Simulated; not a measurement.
## Sb on a Te site in CdTe

These are results of an electronic-structure code, DFT PBE, scalar-relativistic, plane waves, PAW, not measurements. Settings: 420 eV cutoff, 2×2×2 k-mesh, shifted by half a step, Gaussian smearing of 0.01 eV, collinear spin in charge 0 alone.

Host crystal, relaxed:

```
CELL_PARAMETERS angstrom
0.00000 3.30963 3.30963
3.30963 0.00000 3.30963
3.30963 3.30963 0.00000
ATOMIC_POSITIONS crystal
Cd 0.00000 0.00000 0.00000
Te 0.25000 0.25000 0.25000
```

Supercell of 32 atoms, rows in host cell vectors: 3 -1 -1; -1 3 -1; -1 -1 3. Atoms relax at the host's cell, keeping the symmetry that the supercell leaves at the site. The cell is small, so energies carry finite-size errors of tenths of an eV. The host's Kohn–Sham gap is 0.58 eV.

Spin-orbit coupling is left out, which matters for the bands and energies of heavy elements.

Defect: Sb on a Te site at (0.250, 0.250, 0.250) of the host cell, charge +1.

(1) Give the relaxed supercell.

Results:

(1)
```
Cd Sb Te
1.0
    -6.61926    6.61926    6.61926
     6.61926   -6.61926    6.61926
     6.61926    6.61926   -6.61926
Cd Sb Te
16 1 15
Cartesian
  6.6227 3.3131 -3.3062
  6.6269 0.0091 -0.0076
  6.6102 -3.3020 3.3172
  3.3187 6.6116 -3.3020
  0.0076 -0.0076 0.0091
  3.3187 3.3172 -0.0076
  3.3062 -0.0035 3.3131
  6.6269 3.3172 3.3005
  3.3062 -3.3062 6.6158
  -0.0091 6.6116 -0.0076
  0.0076 3.3005 3.3172
  3.3020 6.6284 3.3172
  0.0035 -0.0035 6.6158
  3.3020 3.3005 6.6116
  -3.3172 6.6116 3.3005
  -3.3172 3.3172 6.6284
  1.6548 -1.6548 4.9644
  8.2726 1.6527 1.6569
  1.6548 4.9644 -1.6548
  -1.6569 1.6569 4.9630
  1.6534 1.6569 1.6527
  4.9624 4.9630 1.6569
  4.9665 1.6569 4.9659
  -4.9644 4.9644 4.9644
  -1.6527 4.9659 1.6569
  1.6563 8.2720 1.6527
  1.6548 4.9644 4.9644
  4.9665 -4.9665 4.9630
  1.6563 1.6569 8.2762
  4.9624 4.9659 -4.9665
  4.9624 1.6527 -1.6534
  4.9665 -1.6563 1.6527
```
Around the defect: 4 Cd at 2.86 Å. The run ended with a moment of 0.00 μB (no spin polarisation).

Wall time of the runs with 32 atoms in the input, where recorded: PBE single point, 12 s on 4 threads of Intel Xeon 6975P-C (Granite Rapids); PBE relaxation (3 runs), 96 s to 3.8 min each on 4 threads of Intel Xeon Platinum 8259CL (Skylake/Cascade Lake). Launch command: `dft run input.yaml --threads 4 --pin off --max-ram 10240MiB --backend cpu --events-out ev --progress --plain --runs-dir out`. Each time covers all that its run computed. The machines were shared, so the times are rough. The program was a development build.
